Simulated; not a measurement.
A plane-wave DFT run (scalar-relativistic PAW potentials unless the input names others): input and command.

```yaml
crystal:
  lattice:
    - [0.0, 3.123988, 3.123988]
    - [3.123988, 0.0, 3.123988]
    - [3.123988, 3.123988, 0.0]
  atoms:
    - { symbol: Ag, position: [0.75, 0.75, 0.75] }
    - { symbol: Ag, position: [0.25, 0.25, 0.25] }
    - { symbol: S, position: [0.0, 0.0, 0.0] }
basis:
  ecutwfc: "36.7 Ry"
kpoints:
  mp_grid: { grid: [12, 12, 12] }
hamiltonian:
  xc: pbe
scf:
  occupations: { method: methfessel_paxton, width: 0.025 }
  mixing: { algorithm: anderson, beta: 0.3 }
output:
  forces: true
  eigenvalues: true
  stress: true
```

```bash
dft run input.yaml --threads 1 --pin off --max-ram 2560MiB --backend cpu --events-out ev --progress --plain --runs-dir out
```

Abridged log:
```
Pseudopotentials: kind: paw
Pseudopotential: Ag, paw, valence charge 19, recommended cutoff 420 eV (normal)
Pseudopotential: S, paw, valence charge 6, recommended cutoff 420 eV (normal)
Functional definition: PBE
Crystal: 3 atoms, lattice volume = 60.976 Å³
Basis set: ecut = 499.32893761 eV, 1471 PW (Γ), exchange–correlation on 72×72×72 points (8 copies of the dense FFT grid, shifted against one another)
Bands: 27, of which v1, the nominal top of the filled ones, is band 22 counted from 1 (21 counted from 0)
Symmetry: 48 space group operations
Space group: Fm-3m (ITA 225), of the structure as read, at distance tolerance 3.9e-5 Å
k-points: 72 of 1728
Initial density: superposition of atomic densities (neutral atoms: chi_scale 0, normalization atom), corrected by the library's trained network
Initial wavefunctions: pseudopotential atomic-orbital guess
Functional: x = pbe(κ = 0.804, μ = 0.21951497), c = pbe(β = 0.06672455)
SCF iter   1: F=—  HF=-16083.127253 eV  |F-HF|=—  |Δ(HF+E_count)|=         —  Δρ=2.12e-3  dr2=5.16e-3  ethr=1.77e-3  ⟨swp⟩=5.2  Hψ=7640  notcnv=0
SCF iter   2: F=—  HF=-16083.126796 eV  |F-HF|=—  |Δ(HF+E_count)|=   4.57e-4  S|Δr|=    0.00e0  Δρ=9.27e-4  dr2=2.59e-4  ethr=1.17e-5  ⟨swp⟩=2.1  Hψ=3707  notcnv=0  defer=64  κ⁻¹=1.0e0(r=1)
SCF iter   3: F=—  HF=-16083.126814 eV  |F-HF|=—  |Δ(HF+E_count)|=   1.80e-5  S|Δr|=    0.00e0  Δρ=5.09e-4  dr2=7.54e-5  ethr=5.88e-7  ⟨swp⟩=2.3  Hψ=3268  notcnv=0  defer=64  κ⁻¹=1.7e-2(r=2)
SCF iter   4: F=—  HF=-16083.126852 eV  |F-HF|=—  |Δ(HF+E_count)|=   3.81e-5  S|Δr|=    0.00e0  Δρ=2.49e-4  dr2=1.86e-5  ethr=1.71e-7  ⟨swp⟩=2.7  Hψ=3210  notcnv=0  defer=64  κ⁻¹=7.0e-4(r=3)
SCF iter   5: F=—  HF=-16083.126874 eV  |F-HF|=—  |Δ(HF+E_count)|=   2.21e-5  S|Δr|=    0.00e0  Δρ=3.59e-5  dr2=2.19e-7  ethr=4.22e-8  ⟨swp⟩=2.0  Hψ=2845  notcnv=0  defer=64  κ⁻¹=1.2e-6(r=4)
SCF iter   6: F=-16083.126875 eV  HF=-16083.126875 eV  |F-HF|=2.04e-8  |Δ(HF+E_count)|=   9.55e-7  S|Δr|=    0.00e0  Δρ=8.91e-6  dr2=1.89e-8  ethr=2.27e-10  ⟨swp⟩=7.5  Hψ=8150  notcnv=0
SCF 1 converged in 6 iterations: F = -16083.126875 eV  dr2 = 1.89e-8
SCF converged after 6 iterations
Stability not checked: this state was not tested for a lower state beside it, because cold or Methfessel-Paxton smearing, or corrected tetrahedra, fill the levels in a way that the test cannot read (fill_not_monotonic; see scf.lower_state_search)
Free energy (F): -16083.126875 eV
Harris-Foulkes:  -16083.126875 eV  (|F-HF|=2.04e-8)
Internal energy: -16083.126871 eV  (E = F + TS)
E sigma→0 (E₀):  -16083.126874 eV
Entropy (-TS):   -0.000004 eV (-0.001 meV/atom)
Fermi energy:    11.070885 eV
Step filling:    the computed levels leave a gap of 0.0000 eV = 0.0 smearing widths at the electron count; against every level under it full and every level over it empty, smearing changes F+E_penalty+E_count by -0.010 meV and its σ→0 estimate by -9.02e-3 meV
--- Forces (eV/Å), atoms counted from 1 ---
  atom   1  Ag     0.00000000     0.00000000     0.00000000
  atom   2  Ag     0.00000000     0.00000000     0.00000000
  atom   3  S      0.00000000     0.00000000     0.00000000
--- Stress (GPa, compression-positive) ---
       -0.379580       0.000000       0.000000
        0.000000      -0.379580       0.000000
        0.000000       0.000000      -0.379580
  P = ⅓ Tr σ = -0.3796 GPa (-3.796 kbar)
```

Apart from outputs and empty bands, the input differs from a reference run on usual settings in scf.occupations.method: "gaussian" → "methfessel_paxton"; scf.occupations.width: 0.1 → 0.025; scf.mixing.algorithm: not typed → "anderson"; scf.mixing.beta: not typed → 0.3; basis.ecutwfc: 420 → "36.7 Ry". The reference, at the same geometry (not necessarily relaxed), gave pressure -0.38 GPa, largest force 0.000 eV/Å, no gap on the mesh. This run converged in 6 SCF iterations (reference: 6) with an energy at zero smearing 1.46 meV/atom below the reference's, pressure -0.38 GPa, largest force 0.000 eV/Å, no gap on the mesh.

It took 7.8 s on 1 thread of Arm Neoverse V1, with other jobs on the host, peak memory 0.4 GiB.